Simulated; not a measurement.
# RbLaS2, one cell by several methods

```
CELL_PARAMETERS angstrom
2.14800 1.24015 7.64333
-2.14800 1.24015 7.64333
0.00000 -2.48030 7.64333
ATOMIC_POSITIONS crystal
Rb 0.00000 0.00000 0.00000
La 0.50000 0.50000 0.50000
S 0.23370 0.23370 0.23370
S 0.76630 0.76630 0.76630
```

Atoms are numbered in the order listed.

Structure: COD 4030785, as refined from experiment and not relaxed.

No spin–orbit coupling, which matters for the heavy atoms here.

All numbers are computed: DFT, PBE, PAW with the program's default frozen-core files, scalar-relativistic; DFT, PBE, all-electron LAPW, scalar-relativistic.

For PAW: a Γ-centred 7×7×7 k mesh, Fermi–Dirac smearing of 0.01 eV, cutoff 420 eV, no spin polarisation. LAPW targets a basis error of 0.5 meV/atom. The runs share mesh, smearing and spin set-up. Plane-wave (PAW) pressures include the program's estimate of the Pulay term.

Stress and pressure are positive in compression.

Levels count from the top of the valence band.

PAW results:

```tsv
quantity	PAW
pressure (GPa)	0.61
stress xx (GPa)	0.69
stress zz (GPa)	0.46
force on S3, z (eV/Å)	-0.091
band gap (eV)	2.622
highest filled level at Γ (eV)	0.000
lowest empty level at Γ (eV)	3.624
highest filled level at T (eV)	-0.100
lowest empty level at T (eV)	3.519
highest filled level at S0 (eV)	-0.351
lowest empty level at S0 (eV)	3.362
```

**Question.** What does LAPW (all electrons) give for the same quantities?

**Answer.** 
| quantity | LAPW |
| --- | --- |
| pressure (GPa) | 0.62 |
| stress xx (GPa) | 0.70 |
| stress zz (GPa) | 0.47 |
| force on S3, z (eV/Å) | -0.089 |
| band gap (eV) | 2.622 |
| highest filled level at Γ (eV) | 0.000 |
| lowest empty level at Γ (eV) | 3.635 |
| highest filled level at T (eV) | -0.100 |
| lowest empty level at T (eV) | 3.528 |
| highest filled level at S0 (eV) | -0.351 |
| lowest empty level at S0 (eV) | 3.367 |

Time and hardware: of two timed runs behind this (inputs of 4 atoms), the shorter took 35 s of wall time and the longer 70 s, on one thread (processor not recorded). The program was a development build.
